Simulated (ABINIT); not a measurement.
A run of ABINIT 10.8.3 (patched build) is set up as follows.

File run.abi:

```
# Datasets: ground state, then fixed potential
ndtset 2

# Pseudopotentials
pp_dirpath "./"
pseudos "Se.LDA_PW-JTH.xml, Zn.LDA_PW-JTH.xml, S.LDA_PW-JTH.xml"

# Structure
acell 3*1.0
rprim
     3.6920517251     2.1316070573    12.0633561413
    -3.6920517251     2.1316070573    12.0633561413
     0.0000000000    -4.2632141147    12.0633561413
ntypat 3
znucl 34 30 16
natom 4
typat 1 2 2 3
xred
     0.6245269400     0.6245269400     0.6245269400
     0.4963773900     0.4963773900     0.4963773900
     0.0037438600     0.0037438600     0.0037438600
     0.1253508100     0.1253508100     0.1253508100

# Plane-wave basis
ecut 22.0
pawecutdg 44.0

# Exchange and correlation
ixc 7

# Bands and occupations
occopt 3
tsmear 0.05 eV

# SCF cycle
nstep 100

# Output
iomode 3
prtwf 0
prteig 0
prtebands 0
enunit 1
prtden1 1

# Dataset 1
kptopt1 1
ngkpt1 8 8 8
nshiftk1 1
shiftk1 0.0 0.0 0.0
nband1 22
tolvrs1 1.0e-9

# Dataset 2: bands along G-L-B1
iscf2 -2
getden2 1
nband2 28
nbdbuf2 4
tolwfr2 1.0e-11
kptopt2 -2
ndivsm2 8
prteig2 1
prtvol2 -3
kptbounds2
     0.0000000000     0.0000000000     0.0000000000
     0.5000000000     0.0000000000     0.0000000000
     0.5000000000     0.1874821616    -0.1874821616
```

Potentials or basis: JTH PAW LDA v2.0.

Run with:

```sh
$ mpirun --bind-to none -np 4 abinit run.abi > log 2>&1
```

(1) What does it give for the pressure?

(2) What does it give for the largest force?

Results:

(1) -3.8 GPa.

(2) 0.016 eV/Å.

Run time: the LDA band structure behind this (4 atoms in its input) needed 3.4 min of wall time on 4 MPI ranks of Arm Neoverse V2. The host was shared, so the time is rough.
